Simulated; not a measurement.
Runs of the program on SiO2. The structure is hexagonal, space group P6_322 (No. 182). The conventional cell has a = 5.069 Å, b = 5.069 Å, c = 8.558 Å, α = 90.00°, β = 90.00°, γ = 120.00°. Around Si (site symmetry 3) lie 4 O at 1.60 to 1.61 Å. O (site symmetry 2) is surrounded by 2 Si at 1.61 Å. O (site symmetry 32) has 2 Si at 1.60 Å as nearest neighbours. The cell comes from a database or a generator and needn't be the stable form of this composition.

```tsv
task	level	cell	k mesh	cutoff (eV)	points for each segment of the path	mesh quality	gap on the mesh (eV)	pressure (GPa)	largest force (eV/Å)
single point	PBE	as given	3 × 3 × 2	420	-	coarse	5.62	4.1	(c)
relaxation of cell and atoms	PBEsol+D3(BJ)	relaxed	6 × 6 × 3	420	-	not flagged	(a)	0.0	-
band structure	LDA	as given	6 × 6 × 3	420	10	not flagged	5.41	-1.4	0.06
single point	PBE	as given	6 × 6 × 3	250	-	not flagged	5.44	(b)	0.44
band structure	r2SCAN	as given	6 × 6 × 3	500	10	not flagged	6.20	(d)	0.03
```

Alike in all rows: potentials or basis built-in PAW; no spin polarisation; smearing fermi-dirac 0.05 eV.

**Question.** Estimate the missing entries.

**Answer.** (a) 5.59; (b) 6.1; (c) 0.25; (d) 0.1.

Caveats: some runs use coarse meshes; odd divisions of the mesh miss points on the zone boundary, where band edges often lie, so the gap on the mesh can be too wide (some runs); the PAW data sets come from PBE, with cores solved anew for the run's functional, which leaves a small shift of forces and pressure (some runs); the plane-wave basis is chosen anew once the cell has moved, so the energies of steps on either side of that aren't comparable (some runs); the pressure holds a Pulay correction of +57.9 GPa for the finite cutoff (some runs); the cutoff lies under the one recommended for these potentials (some runs).

A k mesh can miss the band edges.

Wall time of the runs with 12 atoms in the input: PBE single point (2 runs), 0.92 to 1.2 s each; PBEsol+D3(BJ) cell relaxation, 24 s; r2SCAN band structure, 27 s; LDA band structure, 30 s. They ran on 4 threads of Arm Neoverse V2. Launch command: `dft run input.yaml --threads 4 --pin off --max-ram 11264MiB --backend cpu --events-out ev --progress --plain --runs-dir out`. The times give a sense of scale, and aren't a controlled comparison. The hosts were shared, and the program was a development build.
